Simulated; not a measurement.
Cd2TeSe: equation of state with PBEsol

Cd2TeSe:

```xyz
4
Lattice="4.4999 0.0000 0.0000 0.0000 4.4999 0.0000 0.0000 0.0000 6.3264" Properties=species:S:1:pos:R:3 pbc="T T T"
Te    0.0000    0.0000    3.1632
Cd    0.0000    2.2499    1.4697
Cd    2.2499    0.0000    4.8567
Se    2.2499    2.2499    0.0000
```

The cell comes from a database or a generator and needn't be the stable form of this composition.

```json
{
  "Program": "unnamed code",
  "Task": "equation of state",
  "Functional": "PBEsol",
  "Potentials or basis": "all-electron LAPW, scalar-relativistic",
  "Basis error allowed": "0.002 eV/atom",
  "k mesh": "6 × 6 × 4",
  "Occupations": "fermi-dirac, width 0.05 eV",
  "Spin": "no spin polarisation"
}
```

```json
{
  "Equilibrium volume": "31.06 Å³/atom",
  "Bulk modulus at fixed shape and positions": "46 GPa",
  "Pressure derivative of the bulk modulus": "4.8"
}
```

Energy against volume, from the lowest point:
| volume (Å³/atom) | energy (meV/atom) |
| --- | --- |
| 30.104 | 4.04 |
| 30.744 | 0.00 |
| 31.385 | 0.01 |
| 32.025 | 3.59 |
| 32.666 | 10.38 |
| 33.306 | 20.00 |
| 33.947 | 32.13 |

All runs of the series together: 7.1 min on 2 threads of Intel(R) Xeon(R) Processor @ 2.50GHz (Skylake/Cascade Lake) (shared host).

Caveat: the cell was scaled at fixed shape and fractional positions, which overstates the stiffness of a crystal with free parameters, most of all of layers and chains. Spin-orbit coupling is left out, which matters for the levels of Te.
